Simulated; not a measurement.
# Two inputs for PBr5

Cell: a COD entry whose atoms were relaxed with PBE, the cell held.

Space group Pbcm (No. 57); a = 5.6200, b = 16.9100, c = 8.2900 Å.

| site | Wyckoff | site symmetry | x | y | z |
| --- | --- | --- | --- | --- | --- |
| P | 4d | ..m | 0.0446 | 0.1379 | 0.2500 |
| Br5 | 4d | ..m | 0.5909 | 0.4050 | 0.2500 |
| Br9 | 8e | 1 | 0.2712 | 0.1297 | 0.0334 |
| Br17 | 4d | ..m | 0.7972 | 0.0380 | 0.2500 |
| Br21 | 4d | ..m | 0.8391 | 0.2496 | 0.2500 |

One atom of each set is listed.

Reference run. Method: Kohn–Sham DFT, PBE, plane waves and PAW, scalar-relativistic, 420 eV cutoff, Γ-centred 5×2×4 k-points, Fermi–Dirac smearing 0.02 eV.

(1) The input is changed as follows: `total_charge`: not typed → -1; `hamiltonian.xc`: pbe → r2scan; `kpoints.mp_grid.grid`: [5, 2, 4] → [3, 1, 3]. What happens to V_zz (10²¹ V/m²) and η?

Results:

(1) 

| site | V_zz reference | η reference | V_zz changed | η changed |
| --- | --- | --- | --- | --- |
| P | 0.57 | 0.44 | 0.43 | 0.09 |
| Br5 | 9.28 | 0.72 | -8.07 | 0.91 |
| Br9 | 75.9 | 0.01 | 71.1 | 0.01 |
| Br17 | 73.9 | 0.01 | 69.0 | 0.02 |
| Br21 | 75.6 | 0.00 | 69.9 | 0.01 |

The largest change of V_zz along a kept axis is on Br21, from 75.6 to 69.9. In per cent, |V_zz| changes by -7 to -6 on Br (all sites that start above 2, bar those whose gradient vanishes or changes sign or whose main axis turns by over 40°). Where |V_zz| stays above 0.1 and the axes keep their order, η moves most on P, from 0.44 to 0.09. On Br5 the largest principal value lies along another axis in the second run, so the two V_zz can't be compared directly. The cutoff that the program takes moves with it, from 420 to 500 eV. The changed cell holds a charge of -1 on a uniform background, so it isn't the neutral crystal. It has an odd number of electrons and no spin polarisation, so the extra carrier is shared by both spins and spread out, where a real one carries spin and can localise. The gap no longer holds the Fermi energy in the changed run, so its gradients also hang on the k-mesh and the smearing. In the changed run the k-mesh is coarser than the standard one, so its values aren't converged ones.

On the reference run: The database positions were far from equilibrium, so the relaxed structure may not be the compound's real one.

Run times: of two timed runs behind this (inputs of 24 atoms), the shorter took 58 s of wall time and the longer 6.4 min, on one thread of Intel Xeon Platinum 8488C (Sapphire Rapids). Launch command: `dft run input.yaml --threads 1 --pin off --max-ram 3072MiB --backend cpu --events-out ev --progress --plain --runs-dir out`. The hosts were shared, and the program was a development build.
